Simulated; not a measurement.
Runs of the program on AgBr. Symmetry: Fm-3m, No. 225, cubic system. The conventional cell has a = 5.740 Å, b = 5.740 Å, c = 5.740 Å, α = 90.00°, β = 90.00°, γ = 90.00°. Ag (site symmetry m-3m) is surrounded by 6 Br at 2.87 Å. Br (site symmetry m-3m) is surrounded by 6 Ag at 2.87 Å.

```tsv
task	level	potentials or basis	k mesh	cutoff (eV)	basis error allowed	gap on the mesh (eV)	pressure (GPa)	V0 of scaled cells (Å³/atom)	B0 (GPa)
single point	PBE0	all-electron PAW datasets made for the crystal	6 × 6 × 6	290	-	(b)	2.0	-	-
equation of state	r2SCAN	all-electron LAPW, scalar-relativistic	8 × 8 × 8	-	0.001 eV/atom	-	-	24.20	45
single point	HSE06	all-electron PAW datasets made for the crystal	6 × 6 × 6	290	-	2.03	2.1	-	-
equation of state	PBEsol	all-electron LAPW, scalar-relativistic	8 × 8 × 8	-	0.001 eV/atom	-	-	(a)	52
```

Alike in all rows: no spin polarisation; cell as given; smearing fermi-dirac 0.05 eV.

Question: Fill in the values left out.

Answer: (a) 22.84; (b) 2.69.

A k mesh can miss the band edges, and the runs leave out spin-orbit coupling on Ag, Br.

Runs at the PBE level aren't shown here.

Wall times with 2 atoms in the input: PBEsol equation of state, 60 s; r2SCAN equation of state, 70 s; PBE0 single point, 4.5 min; HSE06 single point, 5.4 min. They ran on one thread of AMD EPYC 7R13 (Zen 3). The times give a sense of scale, and aren't a controlled comparison. The hosts were shared, so the times are rough. The program was a development build.
